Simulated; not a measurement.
## From the elastic tensor of MgRh at 8 GPa (stress–strain coefficients) to moduli and sound speeds

These are results of DFT PBEsol, scalar-relativistic, plane waves, PAW, not measurements. Settings: 420 eV plane-wave cutoff, Γ-centred 14×14×14 mesh, Fermi-Dirac smearing of 0.15 eV. No spin polarisation.

The structure is cubic, space group Pm-3m (No. 221). The conventional cell has a = 3.028 Å, b = 3.028 Å, c = 3.028 Å, α = 90.00°, β = 90.00°, γ = 90.00°. Around Mg (site symmetry m-3m) lie 8 Rh at 2.62 Å. Rh (site symmetry m-3m) has 8 Mg at 2.62 Å as nearest neighbours.

In a metal, frequencies and elastic constants depend on the k mesh and the smearing, soft modes and shear constants most. Other phases may be more stable at this pressure.

Relaxed-ion constants (GPa, on the Cartesian axes of the calculation):
C11 = 223.9, C12 = 129.4, C13 = 129.4, C22 = 223.9, C23 = 129.4, C33 = 223.9, C44 = 97.0, C55 = 97.0, C66 = 97.0 GPa; the others vanish.

Density 7.606 g/cm³; 2 atoms in 27.77 Å³.

The values that follow are for a polycrystal of randomly turned grains, by Hill's mean where one number stands.

With S = C⁻¹: B_V = (C11+C22+C33+2(C12+C13+C23))/9, G_V = (C11+C22+C33−C12−C13−C23+3(C44+C55+C66))/15, 1/B_R = S11+S22+S33+2(S12+S13+S23), 15/G_R = 4(S11+S22+S33−S12−S13−S23)+3(S44+S55+S66); Hill is their mean. Then v_l = √((B+4G/3)/ρ), v_t = √(G/ρ), v_m = [(2/v_t³+1/v_l³)/3]^(−1/3) and Θ = (ħ/k_B)·v_m·(6π²n/V)^(1/3) for n atoms in the volume V; E = 9BG/(3B+G), ν = (3B−2G)/(2(3B+G)) and A^U = 5G_V/G_R + B_V/B_R − 6.

| Quantity | Value |
| --- | --- |
| Bulk modulus, Voigt / Reuss / Hill | 160.9 / 160.9 / 160.9 GPa |
| Shear modulus, Voigt / Reuss / Hill | 77.1 / 68.2 / 72.7 GPa |
| Young's modulus | 190 GPa |
| Poisson ratio | 0.304 |
| Pugh ratio B/G | 2.21 |
| Universal anisotropy index | 0.65 |
| Longitudinal and transverse sound speeds | 5822 and 3091 m/s |
| Debye temperature from the mean sound speed | 428 K |

Cost: 1 run of about 0.96 core-minutes, on Arm Neoverse V2 (shared hosts).